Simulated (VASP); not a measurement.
A run of VASP 6.6.1 is set up as follows.

File run.py:

```python
from ase import Atoms
from ase.calculators.vasp import Vasp
from ase.dft.dos import DOS

atoms = Atoms(
    ['Tb', 'As'],
    cell=[[0.0, 2.912, 2.912], [2.912, 0.0, 2.912], [2.912, 2.912, 0.0]],
    scaled_positions=[[0.5, 0.5, 0.5], [0.0, 0.0, 0.0]],
    pbc=True,
)
atoms.set_initial_magnetic_moments([6.0, 0.0])
calc = Vasp(
    directory='calc',
    xc='pbe',
    pp='PBE',
    setups={'base': 'minimal', 'Tb': '_3', 'As': '_d'},
    prec='Accurate',
    encut=600,
    ediff=1e-07,
    ismear=0,
    sigma=0.05,
    lreal=False,
    lasph=True,
    nelm=150,
    algo='Fast',
    isif=2,
    lwave=False,
    lcharg=False,
    ispin=2,
    lorbit=11,
    nupdown=4,
    lmaxmix=6,
    ldautype=2,
    ldauprint=1,
    ivdw=11,
    ldau_luj={'Tb': {'L': 3, 'U': 8, 'J': 0.5}},
    kpts=[8, 8, 8],
    gamma=True,
    nbands=23,
)
atoms.calc = calc

print('energy (eV):', atoms.get_potential_energy())
print('free energy (eV):', atoms.get_potential_energy(force_consistent=True))
print('forces (eV/A):')
print(atoms.get_forces())
print('stress (eV/A^3, Voigt):', atoms.get_stress())
print('Fermi level (eV):', calc.get_fermi_level())
print('moment (muB):', atoms.get_magnetic_moment())
print('site moments (muB):', atoms.get_magnetic_moments())
dos = DOS(calc, width=0.05, window=(-10, 10), npts=201)
print('E - E_F (eV), DOS (1/eV)')
for e, g in zip(dos.get_energies(), dos.get_dos()):
    print(f'{e:8.3f} {g:10.4f}')
```

Potentials or basis: VASP PAW PBE potentials, release 64 (Tb_3, As_d), 4f in core.

Command:

```console
$ python run.py
```

(1) Estimate the dispersion energy per atom.

(2) What does it give for the pressure?

Results:

(1) -0.358 eV.

(2) 11.7 GPa.

Caveat: the magnetic or orbital state may not be the lowest; the moment is held away from its start; U is put on an f shell that these potentials keep in the core, so it has next to no effect; the total moment is fixed, so each spin has its own Fermi level.

The VASP run behind this (2 atoms in its input) took 2.2 min of wall time on one MPI rank of Intel Xeon Platinum 8259CL (Skylake/Cascade Lake). The host was shared with other jobs, which can slow a run.
